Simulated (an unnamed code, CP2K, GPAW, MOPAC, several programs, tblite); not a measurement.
What each method gives for SnS (Fm-3m)

SnS (started from an entry of an open crystallographic database), relaxed with r2SCAN+rVV10 in the unnamed code, was computed with several methods. Space group Fm-3m (No. 225), cubic; conventional cell a = 5.777 Å, 24.10 Å³ an atom. Sn has 6 S at 2.89 Å; S has 6 Sn at 2.89 Å. Calculated for a static, non-magnetic cell.

```cif
data_structure
_symmetry_space_group_name_H-M 'P 1'
_symmetry_Int_Tables_number 1
_cell_length_a 4.0849
_cell_length_b 4.0849
_cell_length_c 4.0849
_cell_angle_alpha 60.000
_cell_angle_beta 60.000
_cell_angle_gamma 60.000
_cell_volume 48.20
loop_
_atom_site_label
_atom_site_type_symbol
_atom_site_fract_x
_atom_site_fract_y
_atom_site_fract_z
_atom_site_occupancy
Sn1 Sn 0.50000 0.50000 0.50000 1
S1 S 0.00000 0.00000 0.00000 1
```

Gaps and times are for a single point on this cell; volume and bulk modulus come from each method's own relaxation or energy curve at fixed shape. Times are rough, from shared hosts (Arm Neoverse V1), and each method has its own mesh and cell size. PM6 (MOPAC), PM7 (MOPAC), GFN1-xTB (tblite), GFN2-xTB (tblite) treat a cluster of cells at its zone centre, which samples few k points: where these miss a band edge, the gap comes out too large for that reason alone. Gaps from k meshes are read at a limited set of points (mesh, symmetry points, PBE's band edges), so each method's own least gap may be somewhat smaller. xTB and the PM methods were fitted mostly to molecules, and can miss a solid's gap by electronvolts. Minimal bases can be far off for gaps. GLLB-SC's gap includes the derivative discontinuity. d marks a direct gap, i an indirect one (no mark: not told apart), a dash a value that wasn't computed or didn't pass its checks.

| method | kind | gap (eV) | own volume (Å³/atom) | bulk modulus (GPa) | atoms computed | processor time |
| --- | --- | --- | --- | --- | --- | --- |
| light PBE (260 eV and a coarse mesh) | light plane-wave | 0.04 d | – | – | 2 | 0.9 s |
| PBE | semilocal | 0 | – | – | 2 | 2.1 s |
| GFN1-xTB (tblite) | tight binding | 0.57 | – | – | 64 | – |
| PBE/single zeta (GPAW) | small basis | 0.01 | – | – | 2 | – |
| r2SCAN | semilocal | 0.08 i | – | – | 2 | 5.2 s |
| PBE/SZV (CP2K) | small basis | 0.21 d | 24.28 | 79 | 2 | – |
| GFN2-xTB (tblite) | tight binding | 2.01 | – | – | 64 | – |
| PM7 (MOPAC) | semi-empirical | 4.02 | – | – | 64 | – |
| GLLB-SC (GPAW) | model potential | 0.11 | – | – | 2 | – |
| PM6 (MOPAC) | semi-empirical | 3.98 | – | – | 64 | – |
| PBE/DZVP (CP2K) | small basis | 0.03 d | 25.22 | 54 | 2 | – |

With PBE the bands overlap or touch, or nearly. Semilocal functionals can close a real gap, so this doesn't show a metal; small gaps of other methods may in turn close between the points read or with spin-orbit coupling, and the solid may be a semimetal.

Spin-orbit coupling is left out, which matters wherever the heavy atoms make up the band edges.
